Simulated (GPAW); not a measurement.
SnS2 (Berndtite-2T), 3 atoms in the cell. The structure is trigonal, space group P-3m1 (No. 164). The conventional cell has a = 3.639 Å, b = 3.639 Å, c = 5.868 Å, α = 90.00°, β = 90.00°, γ = 120.00°. Around Sn (site symmetry -3m) lie 6 S at 2.56 Å. S (site symmetry 3m) has 3 Sn at 2.56 Å as nearest neighbours. 

| Item | Value |
| --- | --- |
| Program | GPAW 26.7.0 |
| Task | relaxation of cell and atoms |
| Functional | revPBE |
| Potentials or basis | the program's PAW data sets (release 1.2.1) made for this functional |
| Cutoff | 600 eV |
| Basis | pw |
| k mesh | 8 × 8 × 5 |
| Occupations | fermi-dirac, width 0.05 eV |
| Spin | no spin polarisation |
| Maxiter | 150 |
| Optimizer | BFGS |
| Fmax | 0.02 eV/Å |
| Max steps | 40 |
| Convergence | density=1e-05 forces=0.0001 |

Potentials or basis: the program's PAW data sets (release 1.2.1) made for this functional, pw.

The run is started by

```sh
$ OMP_NUM_THREADS=1 python run.py
```

Hardware: 1 thread of Arm Neoverse V2, with other jobs on the host.

Problem. How long does it take, and how much memory?

Solution. It took 9.5 min on 1 thread of Arm Neoverse V2, on a shared host, peak memory 0.38 GiB. Counts: scf iterations 159, plane waves 2297, bands 24, k points 40, ion steps 15.
